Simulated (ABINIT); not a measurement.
MnPt in ABINIT: convergence with pawecutdg

Input of the first run (pawecutdg 26 Ha); the others differ in this setting and in those tied to it:

File run.abi:

```
# Pseudopotentials
pp_dirpath "./"
pseudos "Pt.GGA_PBE-JTH.xml, Mn.GGA_PBE-JTH.xml"

# Structure
acell 5.3479249327 5.3479249327 6.9163976161
rprim
     1.0000000000     0.0000000000     0.0000000000
     0.0000000000     1.0000000000     0.0000000000
     0.0000000000     0.0000000000     1.0000000000
ntypat 2
znucl 78 25
natom 2
typat 1 2
xcart
     1.4150000000     1.4150000000     1.8300000000
     0.0000000000     0.0000000000     0.0000000000 Angstrom

# Plane-wave basis
ecut 26.0
pawecutdg 26.0
pawxcdev 0

# k points
kptopt 1
ngkpt 6 6 5
nshiftk 1
shiftk 0.0 0.0 0.0

# Exchange and correlation
ixc 11

# Bands and occupations
nband 18
occopt 4
tsmear 0.1 eV

# Spin
nsppol 2
spinat
     0.0000000000     0.0000000000     0.0000000000
     0.0000000000     0.0000000000     4.0000000000

# SCF cycle
nstep 100
tolvrs 1.0e-9

# Output
iomode 3
prtwf 0
prtden 0
prteig 0
prtebands 0
enunit 1
```

Potentials or basis: JTH PAW PBE v2.0.

Command:

```bash
$ abinit run.abi > log 2>&1
```

Hardware: 1 thread of Arm Neoverse V2, with other jobs on the host.

```
pawecutdg  energy less the tightest run (meV/atom)  SCF cycles  CPU time (s)  peak memory (GiB)
    26 Ha                                    -0.26          27            77               0.15
     31.2                                    -0.17          26            74               0.15
       39                                     0.04          26            75               0.15
     46.8                                     0.04          26            73               0.16
     57.2                                     0.02          29            81               0.17
     70.2                                     0.00          26            74               0.18
     85.8                                     0.00          28            81               0.19
```

Against the tightest run, the energy stays within 1 meV/atom from 26 Ha on. The tightest run that finished is the yardstick and may itself not be fully converged.

Caveat, for the tightest run too: the k mesh is coarse (spacing up to 0.37 Å⁻¹), so the values aren't converged. Spin-orbit coupling is left out, which matters for the levels of Pt.
